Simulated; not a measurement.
Density of states of SnS (Cmcm, a = 4.055 Å, b = 11.345 Å, c = 4.061 Å, α = 90.00°, β = 90.00°, γ = 90.00°), in states per eV and primitive cell, averaged over bins of 0.5 eV. All numbers below come from DFT PBE+D3(BJ), scalar-relativistic, plane waves, PAW.

Cutoff 420 eV; k points 10×10×10 on the computed 4-atom cell (Γ-centred); Gaussian smearing, width 0.02 eV; no spin polarisation.

The cell is relaxed at this level. The states (both spins) are summed by tetrahedra on a 15×15×15 mesh at the self-consistent density. Energies are bin centres; the table starts no lower than −8 eV and ends at 6 eV, or lower where the solved bands end.

The gap is 0.17 eV at this level, with the zero inside it.

| E − E_F (eV) | total | S 3p | Sn 5p | Sn 5s | S 3s |
| --- | --- | --- | --- | --- | --- |
| -7.80 | 1.74 | 0.51 | 0.10 | 1.05 | 0.08 |
| -7.30 | 1.99 | 0.61 | 0.13 | 1.12 | 0.12 |
| -6.80 | 1.90 | 0.59 | 0.11 | 1.03 | 0.17 |
| -6.30 | 0.66 | 0.20 | 0.03 | 0.33 | 0.10 |
| -5.80 | 0.64 | 0.26 | 0.14 | 0.17 | 0.07 |
| -5.30 | 1.30 | 0.69 | 0.40 | 0.14 | 0.06 |
| -4.80 | 1.53 | 0.90 | 0.53 | 0.07 | 0.02 |
| -4.30 | 2.32 | 1.45 | 0.75 | 0.07 | 0.03 |
| -3.80 | 2.65 | 1.75 | 0.76 | 0.08 | 0.04 |
| -3.30 | 2.71 | 1.89 | 0.65 | 0.10 | 0.04 |
| -2.80 | 3.36 | 2.53 | 0.57 | 0.17 | 0.04 |
| -2.30 | 3.75 | 2.96 | 0.44 | 0.28 | 0.02 |
| -1.80 | 1.46 | 0.81 | 0.29 | 0.31 | 0.02 |
| -1.30 | 2.50 | 1.45 | 0.47 | 0.47 | 0.06 |
| -0.80 | 2.21 | 1.30 | 0.27 | 0.56 | 0.03 |
| -0.30 | 0.12 | 0.05 | 0.02 | 0.04 | 0.00 |
| 0.20 | 0.04 | 0.00 | 0.03 | 0.01 | 0.00 |
| 0.70 | 0.62 | 0.08 | 0.39 | 0.06 | 0.06 |
| 1.20 | 2.03 | 0.26 | 1.39 | 0.11 | 0.18 |
| 1.70 | 2.31 | 0.37 | 1.56 | 0.10 | 0.16 |
| 2.20 | 2.34 | 0.45 | 1.56 | 0.09 | 0.10 |
| 2.70 | 2.70 | 0.55 | 1.77 | 0.08 | 0.08 |
| 3.20 | 2.71 | 0.59 | 1.64 | 0.08 | 0.05 |
| 3.70 | 2.56 | 0.54 | 1.43 | 0.07 | 0.04 |
| 4.20 | 2.65 | 0.59 | 1.49 | 0.05 | 0.04 |
| 4.70 | 2.35 | 0.49 | 1.22 | 0.04 | 0.04 |
| 5.20 | 2.66 | 0.46 | 1.33 | 0.02 | 0.04 |
| 5.70 | 1.94 | 0.32 | 0.78 | 0.01 | 0.02 |

The columns after the total are the Löwdin projections on the occupied valence shells of the potentials. The rest of the total lies in shells that are empty in the free atom, which aren't projected, and between the atoms.

This form isn't the usual stable structure of the compound, though it has been observed.

Time and hardware: a run of the PBE+D3(BJ) single point behind this (4 atoms in its input) took 2.1 min of wall time on one thread of Arm Neoverse V1, with a peak memory of 0.99 GiB. Command: `dft run input.yaml --threads 1 --pin off --max-ram 2560MiB --backend cpu --events-out ev --progress --plain --runs-dir out`. The host was shared, so the time is rough. The program was a development build.
